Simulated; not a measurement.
# Spin–orbit splittings in YSe

```
Y Se
1.0
     0.00000    2.87500    2.87500
     2.87500    0.00000    2.87500
     2.87500    2.87500    0.00000
Y Se
1 1
Direct
  0.00000 0.00000 0.00000
  0.50000 0.50000 0.50000
```

Atoms are numbered in the order listed.

The cell is COD entry 1527462, as deposited and not checked against the literature; nothing was relaxed.

Spin polarisation is left out, and whether a magnetic state lies lower isn't shown here.

Methods: DFT, PBE, all-electron LAPW, scalar-relativistic; DFT, PBE, all-electron LAPW, Dirac equation with spin-orbit coupling.

Sampling and basis: a Γ-centred 7×7×7 k mesh, Fermi–Dirac smearing of 0.03 eV, basis error target 0.25 meV/atom, no spin polarisation.

Levels between -6 and 0 eV, each run counted from its own valence-band top where it has a gap, else its Fermi level. Scalar levels are listed once for both spins; with the coupling every spinor state is counted. Levels near the edges of the range can cross them.

Q: At Γ (0.000, 0.000, 0.000) the scalar-relativistic levels are -3.16 (×3), -0.32 (×3). What are they with spin–orbit coupling?

A: -3.47 (×2), -3.02 (×4), -0.34 (×4), -0.29 (×2).

Q: At L (0.500, 0.500, 0.500) the scalar-relativistic levels are -4.99 (×2). What are they with spin–orbit coupling?

A: -5.07 (×2), -4.90 (×2).

Of two timed runs behind this (inputs of 2 atoms), the shorter took 13 s of wall time and the longer 1.9 min, on one thread of Arm Neoverse V1 (where recorded). Launch command of the longer: `dft run input.yaml --threads 1 --pin off --max-ram 2048MiB --backend cpu --events-out ev --progress --plain --runs-dir out`. Some hosts were shared, and the program was a development build.
